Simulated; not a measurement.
GaP with Mg replacing Ga: Gradients around a point defect

Defect: Mg replacing Ga, cell charge -1, 54 atoms; a supercell of GaP (zinc blende type, F-43m) built from a COD entry, with the ions relaxed around the defect (PBE).

Space group F-43m (No. 216); a = 16.3515 Å.

```
site  Wyckoff  site symmetry       x       y       z
  Mg       4a           -43m  0.0000  0.0000  0.0000
 Ga2      48h            ..m  0.1666  0.9985  0.1666
 Ga5      16e            .3m  0.3331  0.8331  0.1669
 Ga9      16e            .3m  0.6664  0.6664  0.3336
Ga15      24f           2.mm  0.5000  0.6671  0.5000
 P28      16e            .3m  0.0859  0.9141  0.0859
 P29      24g           2.mm  0.2500  0.9170  0.2500
 P33      48h            ..m  0.5834  0.7505  0.4166
 P41      16e            .3m  0.4166  0.5834  0.4166
 P54       4c           -43m  0.7500  0.2500  0.7500
```

One atom of each set is listed; the run and its k-mesh use a cell of 54 atoms with edges of 11.56, 11.56, 11.56 Å.

Computed with an electronic-structure code: DFT, PBE, plane waves and PAW, scalar-relativistic, 420 eV cutoff, Γ-centred 2×2×2 k-points, Fermi–Dirac smearing 0.01 eV, cell charge -1.

C_Q = eQV_zz/h, which is 24.18 MHz for Q = 1 b and V_zz = 10²¹ V/m²; η = (V_xx − V_yy)/V_zz.

Moments used: Q(25Mg) = 199.4 mb; Q(69Ga) = 171.0 mb. A dash for C_Q marks nuclei without such a moment.

Q: What gradients do the nuclei at and around the defect feel?

A: The run is not spin-polarised.

| site | atoms alike | distance (Å) | V_zz (10²¹ V/m²) | η | C_Q (MHz) |
| --- | --- | --- | --- | --- | --- |
| Mg | 1 | 0.00 | 0.00 | – | 0 |
| P28 | 4 | 2.43 | -6.63 | 0.00 | – |
| Ga2 | 12 | 3.85 | -1.91 | 0.84 | -7.91 |
| P33 | 12 | 4.51 | 0.23 | 0.55 | – |
| Ga15 | 6 | 5.44 | 0.34 | 0.96 | 1.39 |
| P29 | 6 | 5.94 | -0.95 | 0.41 | – |
| Ga5 | 4 | 6.68 | 0.36 | 0.00 | 1.49 |
| Ga9 | 4 | 6.68 | 0.35 | 0.00 | 1.44 |
| P41 | 4 | 7.08 | -0.037 | 0.00 | – |
| P54 | 1 | 7.08 | 0.00 | – | – |

In the pure host every site is cubic and has no gradient, so all of these come from the defect and its images; values under about 0.05 can also be noise of the relaxation.

The impurity has 4 P at 2.43 Å.

The defect repeats with the cell of 54 atoms, so it feels its images. P29, Ga5, Ga9, P41 and P54 lie about as near to a second image as to the first, so V_zz and η there (zeros too) aren't those beside a lone defect. The relaxation keeps the site symmetry -43m of the start, so the impurity can't leave its site; a start off the site could end lower. A uniform background compensates the cell's charge. Where η is near 1 the sign of V_zz means little.

A run of the calculation behind this (54 atoms in its input) took 87 s (wall time) on 4 threads of Arm Neoverse V1, with a peak memory of 5 GiB. The command was `dft run input.yaml --threads 4 --pin off --max-ram 8192MiB --backend cpu --events-out ev --progress --plain --runs-dir out`. The machine was shared, and the program was a development build.
